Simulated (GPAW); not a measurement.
Crystal: BaTiO3.

```
CELL_PARAMETERS angstrom
3.99980 0.00000 0.00000
0.00000 3.99980 0.00000
0.00000 0.00000 4.01800
ATOMIC_POSITIONS crystal
Ba 0.00000 0.00000 0.00000
Ti 0.50000 0.50000 0.49000
O 0.00000 0.50000 0.51700
O 0.50000 0.00000 0.51700
O 0.50000 0.50000 0.01900
```

| Quantity | Value |
| --- | --- |
| Program | GPAW 26.7.0 |
| Task | relaxation of cell and atoms |
| Functional | revPBE |
| Dispersion | D4 |
| Potentials or basis | the program's PAW data sets (release 1.2.1) made for this functional |
| Cutoff | 800 eV |
| Basis | pw |
| k mesh | 4 × 4 × 4 |
| Occupations | fermi-dirac, width 0.05 eV |
| Spin | no spin polarisation |

At the start: pressure 1.5 GPa; volume 12.86 Å³/atom.

Q: Where does the relaxation end?

A: Over 16 steps the energy falls by 6.3 meV/atom and the volume is 13.22 Å³/atom (+2.8 %); space group P4mm (No. 99, to 0.05 Å).

The path:
```tsv
step	energy change (eV)	largest force (eV/Å)	pressure (GPa)	volume (Å³)
1	0.0000	0.2921	1.54	64.28
2	-0.0026	0.2506	1.46	64.35
3	-0.0129	0.1846	0.99	65.00
4	-0.0142	0.0889	0.84	64.99
5	-0.0172	0.0606	0.31	65.17
6	-0.0209	0.1360	-0.57	65.59
7	-0.0230	0.1341	-1.03	65.92
8	-0.0250	0.0758	-1.22	66.20
9	-0.0267	0.0681	-1.14	66.34
10	-0.0294	0.1217	-0.72	66.38
11	-0.0310	0.0742	-0.19	66.23
12	-0.0312	0.0352	-0.01	66.11
13	-0.0312	0.0340	0.00	66.09
14	-0.0313	0.0248	0.01	66.06
15	-0.0314	0.0208	0.00	66.07
16	-0.0314	0.0128	-0.01	66.10
```

Final structure:
```xyz
5
Lattice="3.9833 0.0000 0.0000 0.0000 3.9833 0.0000 0.0000 0.0000 4.1657" Properties=species:S:1:pos:R:3 pbc="T T T"
Ba    0.0000    0.0000   -0.0339
Ti    1.9916    1.9916    1.9785
O     0.0000    1.9916    2.1653
O     1.9916    0.0000    2.1653
O     1.9916    1.9916    0.1537
```

Caveat: the k mesh is coarse; the real-space grid changes only in steps as the cell moves.

The revPBE+D4 cell relaxation behind this (5 atoms in its input) took 8.7 min (wall time) on one thread of Arm Neoverse V2. The host was shared with other jobs, which can slow a run.
